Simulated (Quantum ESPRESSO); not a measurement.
ReB2:

```xyz
6
Lattice="2.9000 0.0000 0.0000 -1.4500 2.5115 0.0000 0.0000 0.0000 7.4780" Properties=species:S:1:pos:R:3 pbc="T T T"
Re    1.4500    0.8372    5.6085
Re    0.0000    1.6743    1.8695
B     1.4500    0.8372    3.3801
B     0.0000    1.6743    7.1191
B     1.4500    0.8372    0.3589
B     0.0000    1.6743    4.0979
```

Base run:

| Quantity | Value |
| --- | --- |
| Program | Quantum ESPRESSO 7.5 |
| Functional | PBEsol |
| Potentials or basis | GBRV 1.5 PBEsol |
| Cutoff | 612 eV |
| Density cutoff | 4898 eV |
| k mesh | 11 × 11 × 4 |
| Occupations | fermi-dirac, width 0.05 eV |
| Spin | no spin polarisation |

Its results: band gap on the k mesh none (metal or under the smearing width); pressure -3.4 GPa; largest force 0.044 eV/Å.

Task: The run is repeated on the same cell with these changes: functional from PBEsol to LDA; potentials or basis from GBRV 1.5 PBEsol to GBRV 1.5 LDA. What comes out?

Result: Band gap on the k mesh none (metal or under the smearing width); pressure -8.9 GPa; largest force 0.018 eV/Å.

Not every run made on this cell is shown here.

Wall time of the runs with 6 atoms in the input: PBEsol band structure, 63 s; LDA band structure, 73 s. They ran on 2 MPI ranks of Arm Neoverse V2. The times give a sense of scale, and aren't a controlled comparison. The hosts were shared with other jobs, which can slow a run.
